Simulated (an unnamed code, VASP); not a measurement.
# MnH2O2: VASP beside the unnamed code

INCAR

```
SYSTEM = MnH2O2
PREC = Accurate
ENCUT = 520
EDIFF = 1E-6
ISMEAR = -1
SIGMA = 0.1
LREAL = .FALSE.
LASPH = .TRUE.
NELM = 150
ALGO = Normal
ISIF = 2
LWAVE = .FALSE.
LCHARG = .TRUE.
ISPIN = 2
MAGMOM = 4.5 0 0 0 0
LORBIT = 11
LMAXMIX = 4
LDAU = .TRUE.
LDAUTYPE = 2
LDAUL = 2 -1 -1
LDAUU = 3.9 0 0
LDAUJ = 0 0 0
LDAUPRINT = 1
GGA = PE
LELF = .TRUE.
LVHAR = .TRUE.
NBANDS = 26
```

File KPOINTS:

```
regular mesh
0
G
  8 8 5
  0 0 0
```

Contents of POSCAR:

```
MnH2O2
1.0
    3.2499988900      0.0000000000      0.0000000000
   -1.6249994500      2.8145816000      0.0000000000
    0.0000000000      0.0000000000      4.4800000000
Mn O H
1 2 2
Direct
    0.0000000000      0.0000000000      0.0000000000
    0.3333333300      0.6666666700      0.2260000000
    0.6666666700      0.3333333300      0.7740000000
    0.3333333300      0.6666666700      0.4460000000
    0.6666666700      0.3333333300      0.5540000000
```

Input for the unnamed code:

```yaml
crystal:
  lattice:
    - [3.24999889, 0.0, 0.0]
    - [-1.62499945, 2.8145816, 0.0]
    - [0.0, 0.0, 4.48]
  atoms:
    - { symbol: Mn, position: [0.0, 0.0, 0.0], spin: 4.5 }
    - { symbol: O, position: [0.33333333, 0.66666667, 0.226] }
    - { symbol: O, position: [0.66666667, 0.33333333, 0.774] }
    - { symbol: H, position: [0.33333333, 0.66666667, 0.446] }
    - { symbol: H, position: [0.66666667, 0.33333333, 0.554] }
magnetization:
  spin_polarized: true
hamiltonian:
  xc: pbe
  pseudopotentials: { kind: paw }
  hubbard: { sites: [{ species: Mn, l: d, u_eff: 3.9 }] }
basis:
  ecutwfc: 420
kpoints:
  mp_grid: { grid: [8, 8, 5] }
scf:
  occupations: { method: fermi_dirac, width: 0.1 }
  lower_state_search: "off"
output:
  forces: true
  stress: true
```

Alike in both runs: task single point; functional PBE; k mesh 8 × 8 × 5; occupations fermi-dirac, width 0.1 eV; collinear spin; Hubbard terms Mn d U = 3.9 eV.

|  | VASP | unnamed code |
| --- | --- | --- |
| version | VASP 6.6.1 | unnamed code |
| potentials or method | VASP PAW PBE potentials, release 64 (Mn_pv, O, H) | PAW, plane waves, scalar-relativistic |
| plane-wave cutoff (eV) | 520 | 420 |
| valence electrons in the cell | 27 | 29 |

|  | VASP | unnamed code | unnamed code less VASP |
| --- | --- | --- | --- |
| pressure (GPa) | 12.9 | 13.7 | +0.76 |
| largest component of the traceless stress (GPa) | 4.15 | 5.28 | +1.138 |
| rms of the force components (eV/Å) | 0.591 | 0.648 | +0.0567 |
| net moment per atom (μB) | 1.00 | 1.00 | 0.000 |
| size of the moment on the site where the two differ most (μB) | 4.62 | 4.20 | -0.425 |

Site moments also hang on the region over which each program counts them. The programs project onto different local orbitals, so the same U acts differently. Atom by atom the forces differ by 0.062 eV/Å (rms over components). The two sets of potentials don't hold the same shells in valence.

Caveats: a cell with one magnetic atom can't hold antiferromagnetic order, which such compounds often take; forces of over 1 eV/Å show positions far from the minimum, so gaps and moduli don't describe the material at rest. The state reached can hang on the start; a lower one may exist. A k mesh can miss the band edges.
